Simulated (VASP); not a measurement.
# GaN (Fm-3m) in VASP: reference runs, part 2 of 2

VASP 6.6.1. Earlier steps stand in the parts before.

## 7. Equation of state, PBE, 9.93 Å³/atom (volume scaled by 1.02)

Input file INCAR:

```
SYSTEM = GaN
PREC     = Accurate       ! precision mode
ENCUT    = 520            ! plane-wave cutoff, eV
EDIFF    = 1E-7           ! SCF threshold, eV
ISMEAR   = -1             ! smearing method
SIGMA    = 0.05           ! smearing width, eV
LREAL    = .False.        ! projectors in reciprocal space
LASPH    = .True.         ! aspherical terms in the spheres
NELM     = 60             ! most SCF steps
ALGO     = Normal         ! electronic algorithm
ISIF     = 2              ! what is computed and relaxed
LWAVE    = .False.        ! write WAVECAR
LCHARG   = .False.        ! write CHGCAR
GGA      = PE             ! functional
NBANDS   = 16             ! bands
```

Input file KPOINTS:

```
regular mesh
0
Gamma
  11 11 11
  0 0 0
```

Input file POSCAR:

```
GaN
1.0
    0.0000000000      2.1493760412      2.1493760412
    2.1493760412      0.0000000000      2.1493760412
    2.1493760412      2.1493760412      0.0000000000
Ga N
1 1
Direct
    0.0000000000      0.0000000000      0.0000000000
    0.5000000000      0.5000000000      0.5000000000
```

Potentials or basis: VASP PAW PBE potentials, release 64 (Ga_d, N).

Started as:

```sh
> cat potpaw_PBE.64/Ga_d/POTCAR potpaw_PBE.64/N/POTCAR > POTCAR
> mpirun -np 1 vasp_std > vasp.out
```

OUTCAR:

```text
SYSTEM = GaN
   PREC = Accurate
   ENCUT = 520
   EDIFF = 1E-7
   ISMEAR = -1
   LREAL = .False.
   LASPH = .True.
   NELM = 60
   ISIF = 2
   GGA = PE

 Found     56 irreducible k-points:

 Following reciprocal coordinates:
            Coordinates               Weight
  0.000000  0.000000  0.000000      1.000000
  0.090909  0.000000  0.000000      8.000000
  0.181818  0.000000  0.000000      8.000000
  0.272727  0.000000  0.000000      8.000000
  0.363636  0.000000  0.000000      8.000000
  0.454545  0.000000  0.000000      8.000000
   k-points           NKPTS =     56   k-points in BZ     NKDIM =     56   number of bands    NBANDS=     16
   number of dos      NEDOS =    301   number of ions     NIONS =      2
   total plane-waves  NPLWV =  13824
   dimension x,y,z NGX =    24 NGY =   24 NGZ =   24
   dimension x,y,z NGXF=    48 NGYF=   48 NGZF=   48
   ions per type =               1   1
   NGX,Y,Z   is equivalent  to a cutoff of  13.13, 13.13, 13.13 a.u.
   NGXF,Y,Z  is equivalent  to a cutoff of  26.25, 26.25, 26.25 a.u.
 SYSTEM =  GaN
   PREC   = accura    normal or accurate (medium, high low for compatibility)
   ISTART =      0    job   : 0-new  1-cont  2-samecut
   ICHARG =      2    charge: 1-file 2-atom 10-const
   ISPIN  =      1    spin polarized calculation?
   LNONCOLLINEAR =      F non collinear calculations
   LSORBIT =      F    spin-orbit coupling
   LASPH  =      T    aspherical Exc in radial PAW
[... 56 lines left out ...]

 k-point     1 :       0.0000    0.0000    0.0000
  band No.  band energies     occupation
      1      -9.5301      2.00000
      2      -6.7339      2.00000
      3      -6.7339      2.00000
      4      -6.7339      2.00000
      5      -6.6511      2.00000
      6      -6.6511      2.00000
[... 91 lines left out ...]
      3      -6.8596      2.00000
      4      -6.6671      2.00000
      5      -6.5397      2.00000
      6      -6.5397      2.00000
[... 8 lines left out ...]
     15      29.1449      0.00000
     16      29.1449      0.00000

 [... further k-points ...]

------------------------ aborting loop because EDIFF is reached ----------------------------------------

  FORCE on cell =-STRESS in cart. coord.  units (eV):
  Direction    XX          YY          ZZ          XY          YZ          ZX
  --------------------------------------------------------------------------------------
  -------------------------------------------------------------------------------------
  Total       -0.4400362     -0.4400362     -0.4400362      0.0000000      0.0000000     -0.0000000
  in kB      -35.5002765    -35.5002765    -35.5002765      0.0000000      0.0000000     -0.0000000
  external PRESSURE =     -35.5002765 kB  Pullay stress =       0.0000000 kB

 VOLUME and BASIS-vectors are now :
 -----------------------------------------------------------------------------
  energy-cutoff  :      520.00
  volume of cell :       19.86
      direct lattice vectors                 reciprocal lattice vectors
     0.000000000  2.149376041  2.149376041    -0.232625651  0.232625651  0.232625651
     2.149376041  0.000000000  2.149376041     0.232625651 -0.232625651  0.232625651
     2.149376041  2.149376041  0.000000000     0.232625651  0.232625651 -0.232625651

 POSITION                                       TOTAL-FORCE (eV/Angst)
 -----------------------------------------------------------------------------------
      0.00000      0.00000      0.00000         0.000000      0.000000      0.000000
      2.14938      2.14938      2.14938         0.000000      0.000000      0.000000
 -----------------------------------------------------------------------------------
    total drift:                                0.000000     -0.000000     -0.000000

  FREE ENERGIE OF THE ION-ELECTRON SYSTEM (eV)
  ---------------------------------------------------
  free  energy   TOTEN  =       -11.2030589655 eV

  energy  without entropy=      -11.2029029926  energy(sigma->0) =      -11.20298098
```

OSZICAR:

```text
N       E                     dE             d eps       ncg     rms          rms(c)
DAV:   1     0.762672605954E+02    0.76267E+02   -0.92807E+03  2056   0.211E+03
DAV:   2    -0.807787360920E+01   -0.84345E+02   -0.78835E+02  2040   0.319E+02
DAV:   3    -0.129265173999E+02   -0.48486E+01   -0.48292E+01  2080   0.656E+01
DAV:   4    -0.129717409944E+02   -0.45224E-01   -0.45218E-01  2176   0.659E+00
DAV:   5    -0.129722594618E+02   -0.51847E-03   -0.51844E-03  2184   0.647E-01    0.721E+00
DAV:   6    -0.112281507089E+02    0.17441E+01   -0.44818E+00  2616   0.382E+01    0.240E+00
DAV:   7    -0.112183426746E+02    0.98080E-02   -0.21733E-01  2120   0.537E+00    0.156E+00
DAV:   8    -0.112052352543E+02    0.13107E-01   -0.40269E-02  2008   0.210E+00    0.601E-01
DAV:   9    -0.112029960921E+02    0.22392E-02   -0.70464E-03  2208   0.169E+00    0.135E-01
DAV:  10    -0.112030695731E+02   -0.73481E-04   -0.63467E-04  2088   0.288E-01    0.494E-02
DAV:  11    -0.112030574333E+02    0.12140E-04   -0.45739E-05  2376   0.901E-02    0.589E-03
DAV:  12    -0.112030590527E+02   -0.16194E-05   -0.35295E-06  2160   0.287E-02    0.332E-03
DAV:  13    -0.112030589655E+02    0.87208E-07   -0.26922E-07  1960   0.430E-03
   1 F= -.11203059E+02 E0= -.11202981E+02  d E =-.155973E-03
```

stdout:

```text
POSCAR found type information on POSCAR GaN
 POSCAR found :  2 types and       2 ions
 scaLAPACK will be used
 LDA part: xc-table for (Slater+PW92), standard interpolation
 POSCAR, INCAR and KPOINTS ok, starting setup
 FFT: planning ... GRIDC
 FFT: planning ... GRID_SOFT
 FFT: planning ... GRID
 WAVECAR not read
 entering main loop
```

It took 23 s on 1 thread of Intel Xeon Platinum 8375C at 2.90GHz (Ice Lake), shared host; peak memory 0.14 GiB.

Results:

| Item | Value |
| --- | --- |
| Free energy | -11.2031 eV |
| Pressure | -3.6 GPa |
| Band gap on the k mesh | 0.42 eV, indirect (least direct gap 2.13 eV) |

Caveat: an odd mesh through Γ misses points on the zone boundary, where band edges often lie.

## 8. Equation of state, PBE, 10.12 Å³/atom (volume scaled by 1.04)

Input file INCAR:

```
ALGO = Normal
EDIFF = 1E-7
ENCUT = 520
GGA = PE
ISIF = 2
ISMEAR = -1
LASPH = T
LCHARG = F
LREAL = F
LWAVE = F
NBANDS = 16
NELM = 100
PREC = Accurate
SIGMA = 0.05
```

Input file KPOINTS:

```
k-points
0
Gamma
  11 11 11
```

Input file POSCAR:

```
GaN
1.0
    0.0000000000      2.1633334196      2.1633334196
    2.1633334196      0.0000000000      2.1633334196
    2.1633334196      2.1633334196      0.0000000000
Ga N
1 1
Direct
    0.0000000000      0.0000000000      0.0000000000
    0.5000000000      0.5000000000      0.5000000000
```

Started as:

```sh
> cat potpaw_PBE.64/Ga_d/POTCAR potpaw_PBE.64/N/POTCAR > POTCAR
> mpirun -np 1 vasp_std > vasp.out
```

It took 26 s on 1 thread of Intel Xeon Platinum 8375C at 2.90GHz (Ice Lake), shared host; peak memory 0.15 GiB.

Results (log left out):

```yaml
Free_energy: -11.1903 eV
Pressure: -7.1 GPa
Band_gap_on_the_k_mesh: 0.31 eV, indirect (least direct gap 1.90 eV)
```

Caveat: an odd mesh through Γ misses points on the zone boundary, where band edges often lie.

## 9. Equation of state, PBE, 10.32 Å³/atom (volume scaled by 1.06)

Input file INCAR:

```
SYSTEM = GaN
PREC = Accurate
ENCUT = 520
EDIFF = 1E-7
ISMEAR = -1
SIGMA = 0.05
LREAL = .FALSE.
LASPH = .TRUE.
NELM = 80
ALGO = Normal
ISIF = 2
LWAVE = .FALSE.
LCHARG = .FALSE.
GGA = PE
NBANDS = 16
```

Input file KPOINTS:

```
regular mesh
0
G
  11 11 11
  0 0 0
```

Input file POSCAR:

```
GaN
1.0
    0.0000000000      2.1771129849      2.1771129849
    2.1771129849      0.0000000000      2.1771129849
    2.1771129849      2.1771129849      0.0000000000
Ga N
1 1
Direct
    0.0000000000      0.0000000000      0.0000000000
    0.5000000000      0.5000000000      0.5000000000
```

Potentials or basis: VASP PAW PBE potentials, release 64 (Ga_d, N).

Started as:

```sh
> cat potpaw_PBE.64/Ga_d/POTCAR potpaw_PBE.64/N/POTCAR > POTCAR
> mpirun -np 1 vasp_std > vasp.out
```

Wall time 14 s (1 thread of Intel Xeon Platinum 8375C at 2.90GHz (Ice Lake), shared host); peak memory 0.14 GiB.

The run converged. Its results:

| Quantity | Value |
| --- | --- |
| Free energy | -11.1695 eV |
| Pressure | -10.2 GPa |
| Band gap on the k mesh | 0.20 eV, indirect (least direct gap 1.69 eV) |

Caveat: an odd mesh through Γ misses points on the zone boundary, where band edges often lie.

## 10. Equation of state, PBE

Potentials or basis: VASP PAW PBE potentials, release 64 (Ga_d, N).

This step only gathers the single runs of the series.

What came out:

- Equilibrium volume: 9.76 Å³/atom
- Bulk modulus: 207 GPa
- Pressure derivative of the bulk modulus: 4.8

Energy against volume, from the lowest point:
```
volume (Å³/atom)  energy (meV/atom)
           9.151              27.79
           9.346              12.34
           9.540               3.30
           9.735               0.00
           9.930               1.81
          10.124               8.17
          10.319              18.58
```

## 11. Summary

```tsv
task	cell	gap on the mesh (eV)	pressure (GPa)
single point	as given	0.54	0.4
single point	atoms moved at random, drawn with an rms of 0.05 Å	0.56	1.3
equation of state	as given	-	-
```

Alike in all rows: level PBE; potentials or basis VASP PAW PBE potentials, release 64 (Ga_d, N); no spin polarisation; k mesh 11 × 11 × 11; cutoff (eV) 520; smearing fermi-dirac 0.05 eV.

Caveats: an odd mesh through Γ misses points on the zone boundary, where band edges often lie (some runs).

Total energies depend on the potentials used, so only differences within one code and one set of settings carry meaning.
